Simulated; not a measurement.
## Tl6SeI4 — I-127 nuclear quadrupole resonance

Cell: a refined structure from the COD, its atoms then relaxed with PBE in this cell.

```
Tl Se I
1.0
     9.17800    0.00000    0.00000
     0.00000    9.17800    0.00000
     0.00000    0.00000    9.67500
Tl Se I
12 2 8
Direct
  0.50000 0.50000 0.30723
  0.00000 0.00000 0.19277
  0.50000 0.50000 0.69277
  0.00000 0.00000 0.80723
  0.39024 0.18240 0.00000
  0.81760 0.39024 0.00000
  0.60976 0.81760 0.00000
  0.18240 0.60976 0.00000
  0.89024 0.31760 0.50000
  0.31760 0.10976 0.50000
  0.10976 0.68240 0.50000
  0.68240 0.89024 0.50000
  0.50000 0.50000 0.00000
  0.00000 0.00000 0.50000
  0.16324 0.33676 0.25000
  0.66324 0.16324 0.25000
  0.83676 0.66324 0.25000
  0.33676 0.83676 0.25000
  0.83676 0.66324 0.75000
  0.33676 0.83676 0.75000
  0.16324 0.33676 0.75000
  0.66324 0.16324 0.75000
```

Atom numbers follow the list; atoms alike are taken as one site, whose name carries the number of the first.

All values are calculated (DFT, PBE, plane waves and PAW, scalar-relativistic, 420 eV cutoff, Γ-centred 3×3×3 k-points, Fermi–Dirac smearing 0.02 eV), not measured.

I-127: I = 5/2, Q = -688.2 mb (year-2017 value). Static lattice, zero field.

**Question.** The simulated lines lie at 15.6, 25.0 MHz. What are |C_Q|, η and |V_zz| at I?

**Answer.** For I = 5/2 and η = 0 the lines are 3|C_Q|/20 and twice that; η pulls their ratio below 2. Here |C_Q| = 86.6 MHz, η = 0.45 and |V_zz| = 5.20 × 10²¹ V/m². The calculation gives V_zz positive; the lines don't show the sign. The site has 8 Tl at 3.48–4.02 Å.

Without spin–orbit coupling the gradients at and beside I and Tl can be off by some per cent, at some sites by more.

Run time: a run of the calculation behind this (22 atoms in its input) took 99 s of wall time on one thread of Intel Xeon Platinum 8488C (Sapphire Rapids). Command: `dft run input.yaml --threads 1 --pin off --max-ram 3072MiB --backend cpu --events-out ev --progress --plain --runs-dir out`. The host was shared, and the program was a development build.
